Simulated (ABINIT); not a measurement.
Here is an ABINIT 10.8.3 (patched build) calculation.

Contents of run.abi:

```
ndtset 7
scalecart1 3*0.9795861087
scalecart2 3*0.9864848297
scalecart3 3*0.9932883884
scalecart4 3*1.0000000000
scalecart5 3*1.0066227096
scalecart6 3*1.0131594038
scalecart7 3*1.0196128224

pp_dirpath "./"
pseudos "Ta.upf, Al.upf"

acell 5.0607472502 5.0607472502 5.0607472502 Angstrom
rprim
    -0.3795091723     0.3795091723     0.8437686746
     0.3795091723    -0.3795091723     0.8437686746
     0.3795091723     0.3795091723    -0.8437686746
ntypat 2
znucl 73 13
natom 4
typat 1 2 2 2
xred
     0.5000000000     0.5000000000     0.0000000000
     0.2500000000     0.7500000000     0.5000000000
     0.7500000000     0.2500000000     0.5000000000
     0.0000000000     0.0000000000     0.0000000000

ecut 29.0

kptopt 1
ngkpt 10 10 10
nshiftk 1
shiftk 0.0 0.0 0.0

ixc -116133

nband 15
occopt 3
tsmear 0.00183747

nstep 100
tolvrs 1.0e-10

iomode 3
prtwf 0
prtden 0
prteig 0
prtebands 0
```

Potentials or basis: PseudoDojo NC SR PBEsol v0.4.1 standard.

The run is started by

```sh
$ mpirun --bind-to none -np 4 abinit run.abi > log 2>&1
```

(1) What does it give for the bulk modulus at fixed shape and positions?

(2) Estimate the equilibrium volume.

(3) What does it give for the pressure derivative of the bulk modulus?

Results:

(1) 139 GPa.

(2) 15.58 Å³/atom.

(3) 4.0.

Caveat: pressures at fixed basis lie under the slope of the energies; the cell was scaled at fixed shape and fractional positions, which overstates the stiffness of a crystal with free parameters, most of all of layers and chains.

The PBEsol equation of state behind this (4 atoms in its input) took 5.8 min of wall time on 4 MPI ranks of Arm Neoverse V2. The host was shared, so the time is rough.
